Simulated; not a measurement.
# MnO2 (I4/m): notebook

One crystal, MnO2, is run at these levels: PBE; tasks: single point.

All numbers are computed with an electronic-structure code; they aren't measurements. Logs are shortened: lines on timing, memory, paths and dates and some standing lists are left out, and cuts for length are marked.

### 1 The structure

It takes space group I4/m (No. 87, tetragonal). Conventional cell: a = 9.815 Å, b = 9.815 Å, c = 2.847 Å, α = 90.00°, β = 90.00°, γ = 90.00°. Mn (site symmetry m) is surrounded by 6 O at 1.88 to 1.90 Å. O (site symmetry m) has 3 Mn at 1.89 to 1.90 Å as nearest neighbours. O (site symmetry m) is surrounded by 3 Mn at 1.88 to 1.90 Å.

Measurements of this composition are mostly on another form, of space group No. 136.

### 2 Single point, PBE

Contents of input.yaml:

```yaml
crystal:
  lattice:
    - [-4.9075, 4.9075, 1.4235]
    - [4.9075, -4.9075, 1.4235]
    - [4.9075, 4.9075, -1.4235]
  atoms:
    - { symbol: Mn, position: [0.83, 0.65, 0.48] }
    - { symbol: Mn, position: [0.65, 0.17, 0.82] }
    - { symbol: Mn, position: [0.17, 0.35, 0.52] }
    - { symbol: Mn, position: [0.35, 0.83, 0.18] }
    - { symbol: O, position: [0.458, 0.16, 0.618] }
    - { symbol: O, position: [0.16, 0.542, 0.702] }
    - { symbol: O, position: [0.542, 0.84, 0.382] }
    - { symbol: O, position: [0.84, 0.458, 0.298] }
    - { symbol: O, position: [0.205, 0.16, 0.365] }
    - { symbol: O, position: [0.16, 0.795, 0.955] }
    - { symbol: O, position: [0.795, 0.84, 0.635] }
    - { symbol: O, position: [0.84, 0.205, 0.045] }
hamiltonian:
  xc: pbe
  pseudopotentials: { kind: paw }
kpoints:
  mp_grid: { grid: [10, 10, 10] }
scf:
  occupations: { method: fermi_dirac, width: 0.05 }
output:
  forces: true
  stress: true
  eigenvalues: true
```

Potentials or basis: built-in PAW.

Started as:

```bash
> dft run input.yaml --threads 4 --pin off --max-ram 11264MiB --backend cpu --events-out ev --progress --plain --runs-dir out
```

The log of the run:

```text
Warning: RAYON_NUM_THREADS=4 ignored (pool sized by the plan → 4); use --threads N
basis.fft_grid_basis auto: the FFT boxes are laid along the combinations [[1, 1, 0], [0, 1, 0], [0, 0, 1]] of the cell's own vectors, 2.847, 7.085 and 7.085 Å long. The dense box has 20×48×48 points. Along the cell's own vectors, as sized, it would have 48×48×48, 2.40 times as many. Of the 8 symmetry operations that the crystal satisfies within crystal.symmetry.tolerance (time reversal apart; of a slab, those that keep its plane) the dense box along the cell's own vectors carries 8, and the one as laid loses 6 of those. basis.fft_grid_basis: typed keeps the cell's own vectors: state it where this run's energies or levels are differenced outside the engine with another run's, or held beside a run that keeps those vectors.
Engine: dft, aarch64-unknown-linux-gnu
Pseudopotentials: kind: paw
Pseudopotential: Mn, paw, valence charge 15, recommended cutoff 420 eV (normal), Mn.paw
Pseudopotential: O, paw, valence charge 6, recommended cutoff 420 eV (normal), O.paw
Functional definition: PBE
  parameter kappa = 0.804
  parameter beta = 0.06672455060314922
  exchange = pbe_x(kappa = kappa, mu = beta*pi^2/3)
  correlation = pbe_c(beta = beta)
Crystal: 12 atoms, lattice volume = 137.132 Å³
Basis set: ecut = 420 eV, 2673 PW (Γ), FFT grids on a1+a2, a2, a3, exchange–correlation on 40×96×96 points (8 copies of the dense FFT grid, shifted against one another)
Bands: 66, of which v1, the nominal top of the filled ones, is band 54 counted from 1 (53 counted from 0)
Symmetry: 8 space group operations
Space group: I4/m (ITA 87), of the structure as read, at distance tolerance 5.2e-5 Å
k-points: 144 of 1000
Non-local potential: Mn, projectors of the file, l = 0: 3, l = 1: 2, l = 2: 3, l = 3: 1
Non-local potential: O, projectors of the file, l = 0: 2, l = 1: 2, l = 2: 1
PAW form: soft (Blöchl's): semilocal exchange-correlation on the pseudo side does not see the compensation charge
PAW one-centre angular grid: Mn, 590 points (default); XC on 64 Gauss nodes
PAW one-centre angular grid: O, 110 points (default); XC on 64 Gauss nodes
Initial density: superposition of atomic densities (neutral atoms: chi_scale 0, normalization atom), corrected by the library's trained network
Initial wavefunctions: pseudopotential atomic-orbital guess
Functional: x = pbe(κ = 0.804, μ = 0.2195149727645171), c = pbe(β = 0.06672455060314922)
SCF iter   1: F=—  HF=-20131.547188 eV  |F-HF|=—  |Δ(HF+E_count)|=         —  Δρ=9.92e-3  dr2=6.96e-2  ethr=1.77e-3  ⟨swp⟩=6.0  Hψ=33385  notcnv=0  defer=5
preconditioner: auto → LDOS  [metal: Δε(μ)=0.001 eV  Ē_g=8.296 eV  σ=0.050 eV  W_gap=0.00  n_scr=32 (ndim 8)  ℏωp=27.6 eV  f_vac=0.210  D(μ)=19.47/eV (n_scr^D=298)  β→1.0]
SCF iter   2: F=—  HF=-20131.556316 eV  |F-HF|=—  |Δ(HF+E_count)|=   9.13e-3  Δρ=9.44e-3  dr2=3.50e-2  ethr=6.44e-5  ⟨swp⟩=2.3  Hψ=18455  notcnv=0  defer=272
SCF iter   3: F=—  HF=-20131.546029 eV  |F-HF|=—  |Δ(HF+E_count)|=   1.03e-2  Δρ=2.58e-3  dr2=7.34e-3  ethr=3.24e-5  ⟨swp⟩=2.8  Hψ=17154  notcnv=0  defer=272
SCF iter   4: F=—  HF=-20131.545517 eV  |F-HF|=—  |Δ(HF+E_count)|=   5.12e-4  Δρ=1.01e-3  dr2=9.10e-4  ethr=6.80e-6  ⟨swp⟩=1.9  Hψ=9549  notcnv=0  defer=272
SCF iter   5: F=—  HF=-20131.545435 eV  |F-HF|=—  |Δ(HF+E_count)|=   8.14e-5  Δρ=3.99e-4  dr2=1.20e-4  ethr=8.43e-7  ⟨swp⟩=2.4  Hψ=15080  notcnv=0  defer=272
SCF iter   6: F=—  HF=-20131.545432 eV  |F-HF|=—  |Δ(HF+E_count)|=   3.38e-6  Δρ=1.74e-4  dr2=1.11e-5  ethr=1.11e-7  ⟨swp⟩=2.0  Hψ=13009  notcnv=0  defer=272
SCF iter   7: F=—  HF=-20131.545542 eV  |F-HF|=—  |Δ(HF+E_count)|=   1.10e-4  Δρ=3.09e-5  dr2=9.43e-7  ethr=1.03e-8  ⟨swp⟩=2.1  Hψ=14330  notcnv=0  defer=272
SCF iter   8: F=-20131.545542 eV  HF=-20131.545542 eV  |F-HF|=2.68e-8  |Δ(HF+E_count)|=   2.16e-7  Δρ=9.20e-6  dr2=6.93e-8  ethr=9.26e-11  ⟨swp⟩=8.7  Hψ=46069  notcnv=0
SCF 1 converged in 8 iterations: F = -20131.545542 eV  dr2 = 6.93e-8
SCF converged after 8 iterations
Free energy (F): -20131.545542 eV
Harris-Foulkes:  -20131.545542 eV  (|F-HF|=2.68e-8)
Internal energy: -20131.387146 eV  (E = F + TS)
E sigma→0 (E₀):  -20131.466344 eV
Entropy (-TS):   -0.158397 eV (-13.200 meV/atom)
Fermi energy:    7.587023 eV
--- Per-component energies (eV) ---
  E_band       = -1509.604199
  E_kinetic    = 2602.547569
  E_local      = -16499.273180  (includes V_loc(G=0)·N_el)
  E_nonlocal   = 1325.324659
  E_hartree    = 6913.032041
  E_xc         = -1041.470589
  E_vxc        = -1330.955017  (∫ρ·V_xc dr)
  E_paw        = -6436.538658  (= ΣΔE_a)
  E_vpaw       = -1433.304051  (= ΣTr[D̂ρ^β])
  E_aug_tail   = 0.019081  (compensation charges beyond the density's cutoff)
  E_ewald      = -6995.028068
  E_smearing   = -0.158397  (= −TS)
  E_closure    = 0.000000  (closes the sum)
  Σ components = -20131.545542   (vs F -20131.545542, Δ=0.00e0)
--- Forces (eV/Å), atoms counted from 1 ---
  atom   1  Mn    -1.21533906     0.68030525     0.00000000
  atom   2  Mn    -0.68030525    -1.21533906    -0.00000000
  atom   3  Mn     1.21533906    -0.68030525     0.00000000
  atom   4  Mn     0.68030525     1.21533906     0.00000000
  atom   5  O      0.38456577     0.27748532     0.00000000
  atom   6  O     -0.27748532     0.38456577    -0.00000000
  atom   7  O     -0.38456577    -0.27748532     0.00000000
  atom   8  O      0.27748532    -0.38456577    -0.00000000
  atom   9  O     -0.00802883     0.11672228     0.00000000
  atom  10  O     -0.11672228    -0.00802883     0.00000000
  atom  11  O      0.00802883    -0.11672228     0.00000000
  atom  12  O      0.11672228     0.00802883     0.00000000
  max |Σ_I F_I| component: 1.25e-16 eV/Å
--- Stress (GPa, compression-positive) ---
       -4.163376       0.000002      -0.000000
       -0.000002      -4.163376       0.000000
       -0.000000       0.000000      -6.927156
  P = ⅓ Tr σ = -5.0846 GPa (-50.846 kbar)
--- Band table (eV; the first three rows and the last of 144) ---
  k-point 0: bands = ["-72.4794", "-72.4780", "-72.4699", "-72.4699", "-41.2844", "-41.2714", "-41.2127", "-41.2127", "-41.1885", "-41.1775", "-41.1775", "-41.1762", "-41.1762", "-41.1753", "-41.1617", "-41.1575", "-12.4999", "-11.8343", "-11.2300", "-11.2300", "-10.7297", "-10.5406", "-10.4108", "-10.4108", "0.6786", "0.6786", "1.0885", "1.1152", "1.6515", "1.8907", "2.0556", "2.0556", "2.4233", "2.4282", "2.7230", "2.8617", "2.8617", "3.6751", "4.1229", "4.1229", "4.6282", "4.6282", "4.6872", "4.6929", "5.5210", "5.6118", "5.6464", "5.6464", "6.8903", "7.1447", "7.2092", "7.2396", "7.2396", "7.2792", "7.2792", "7.4782", "7.9273", "7.9527", "7.9527", "8.7368", "9.8569", "10.0850", "10.0850", "10.6833", "10.8765", "10.8808"]
  k-point 1: bands = ["-72.4794", "-72.4781", "-72.4699", "-72.4699", "-41.2841", "-41.2718", "-41.2127", "-41.2126", "-41.1882", "-41.1775", "-41.1775", "-41.1767", "-41.1763", "-41.1750", "-41.1616", "-41.1576", "-12.4886", "-11.8580", "-11.2297", "-11.2245", "-10.7206", "-10.5432", "-10.4106", "-10.4099", "0.6569", "0.6734", "1.0905", "1.1134", "1.6764", "1.8828", "2.0525", "2.0551", "2.4263", "2.4302", "2.6503", "2.8816", "2.9833", "3.6527", "4.1144", "4.1195", "4.4576", "4.6463", "4.7203", "4.8438", "5.4203", "5.5888", "5.6103", "5.7412", "6.8967", "7.1128", "7.1524", "7.2352", "7.2791", "7.2981", "7.2989", "7.4897", "7.8204", "7.9573", "8.0681", "8.7293", "9.7939", "10.0820", "10.1647", "10.6836", "10.8519", "10.8786"]
  k-point 2: bands = ["-72.4793", "-72.4782", "-72.4699", "-72.4698", "-41.2832", "-41.2728", "-41.2129", "-41.2124", "-41.1874", "-41.1777", "-41.1776", "-41.1775", "-41.1763", "-41.1746", "-41.1613", "-41.1579", "-12.4555", "-11.9214", "-11.2290", "-11.2122", "-10.6964", "-10.5508", "-10.4101", "-10.4076", "0.6045", "0.6606", "1.0906", "1.1085", "1.7408", "1.8714", "2.0445", "2.0536", "2.4322", "2.4371", "2.5688", "2.9358", "3.1895", "3.5939", "4.0951", "4.1103", "4.2868", "4.6803", "4.7949", "4.9318", "5.3585", "5.5167", "5.5236", "5.8371", "6.9083", "7.0503", "7.0909", "7.2257", "7.2780", "7.3322", "7.3643", "7.5174", "7.7222", "7.9708", "8.1926", "8.7067", "9.6958", "10.0743", "10.3111", "10.6847", "10.8267", "10.8726"]
  k-point 143: bands = ["-72.4787", "-72.4787", "-72.4705", "-72.4692", "-41.2780", "-41.2780", "-41.2167", "-41.2087", "-41.1816", "-41.1816", "-41.1804", "-41.1796", "-41.1754", "-41.1723", "-41.1596", "-41.1596", "-12.1439", "-12.1439", "-11.7288", "-10.8401", "-10.5953", "-10.5953", "-10.4113", "-10.4096", "0.2084", "0.9575", "1.0910", "1.0910", "1.8284", "1.8284", "1.9431", "2.1385", "2.1409", "2.4450", "2.4450", "3.6850", "3.6850", "3.7276", "3.8903", "4.0949", "4.1118", "4.7463", "4.7463", "4.7885", "5.1311", "5.1311", "5.6573", "5.7836", "6.8357", "7.0901", "7.0901", "7.1825", "7.2088", "7.3683", "7.3683", "7.4503", "7.7289", "8.3377", "8.5006", "8.5006", "9.2646", "10.5701", "10.5701", "10.7010", "10.7754", "10.7754"]
```

It took 22 s on 4 threads of Arm Neoverse V2, shared host; peak memory 1.1 GiB.

What came out:

| Property | Result |
| --- | --- |
| Free energy | -20131.5455 eV |
| Pressure | -5.1 GPa |
| Largest force | 1.393 eV/Å |
| Band gap on the k mesh | none (metal or under the smearing width) |

Forces in eV/Å, atoms in the order of the input:
```
Mn  -1.215  0.680  0.000
Mn  -0.680 -1.215  0.000
Mn   1.215 -0.680  0.000
Mn   0.680  1.215  0.000
O    0.385  0.277  0.000
O   -0.277  0.385  0.000
O   -0.385 -0.277  0.000
O    0.277 -0.385  0.000
O   -0.008  0.117  0.000
O   -0.117 -0.008  0.000
O    0.008 -0.117  0.000
O    0.117  0.008  0.000
```

Caveat: the pressure holds a Pulay correction of +0.7 GPa for the finite cutoff; the run has no spin polarisation; semilocal functionals often make such compounds metallic where correlation or magnetic order opens a gap, which also shifts bond lengths; forces of over 1 eV/Å show positions far from the minimum, so gaps and moduli don't describe the material at rest.

(Continued in part 2 of 2.)
